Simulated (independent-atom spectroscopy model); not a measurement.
# Data sheet for LuAlO₃ from an independent-atom model

Density 8.217 g/cm³ (from a DFT-relaxed cell); formula mass 250 g/mol; mass fractions Lu 70.0 %, Al 10.8 %, O 19.2 %.

**X-ray optical constants.** With n = 1 − δ + iβ, δ and β are computed by summing Henke factors over the formula unit; they are rough near edges. The attenuation length counts photoabsorption alone, and no critical angle is given where β exceeds 0.3 δ.

```csv
hν (eV),δ,β,attenuation length (μm),critical angle (°)
91.84,4.556e-02,3.900e-02,0.0275,–
164,2.021e-02,1.489e-02,0.0404,–
297,8.238e-03,4.233e-03,0.0785,–
1253.6,6.678e-04,1.329e-04,0.592,2.09
2293.2,2.322e-04,8.898e-05,0.484,–
2550,2.029e-04,6.396e-05,0.605,–
2984.3,1.557e-04,3.747e-05,0.882,1.01
6240,3.640e-05,2.818e-06,5.61,0.489
6403.8,3.452e-05,2.569e-06,6.00,0.476
8047.8,2.141e-05,1.132e-06,10.8,0.375
```

The total electron density is 2.14 per Å³.

**Photoelectron survey.** Peak areas are calculated for a homogeneous solid (computed cross sections, dipole angular factors, TPP-2M paths, tabulated binding energies of the elements, no chemical shifts). The TPP-2M gap parameter is set to 0, which shortens the paths if the solid is an insulator. Listed are full shells bound by more than 14 eV, with kinetic energy above 150 eV and area above 1 % of the strongest (a doublet is listed only if both partners pass the cuts on binding and kinetic energy, and then whole if its stronger partner passes 1 %); Auger lines and the 2s levels of N, O and F are left out, and shallow levels are bands in real solids.

Conditions: photon energy 1486.7 eV, 54.7° between source and analyser.

| binding energy (eV) | assignment | relative intensity |
| --- | --- | --- |
| 26.7 | Lu 5p3/2 | 8.4 |
| 33.6 | Lu 5p1/2 | 3.9 |
| 57.3 | Lu 5s | 4.1 |
| 72.6 | Al 2p | 6.7 |
| 117.8 | Al 2s | 9.3 |
| 196.3 | Lu 4d5/2 | 100.0 |
| 206.1 | Lu 4d3/2 | 69.0 |
| 359.2 | Lu 4p3/2 | 51.2 |
| 412.4 | Lu 4p1/2 | 21.0 |
| 506.8 | Lu 4s | 16.9 |
| 532.0 | O 1s | 82.4 |
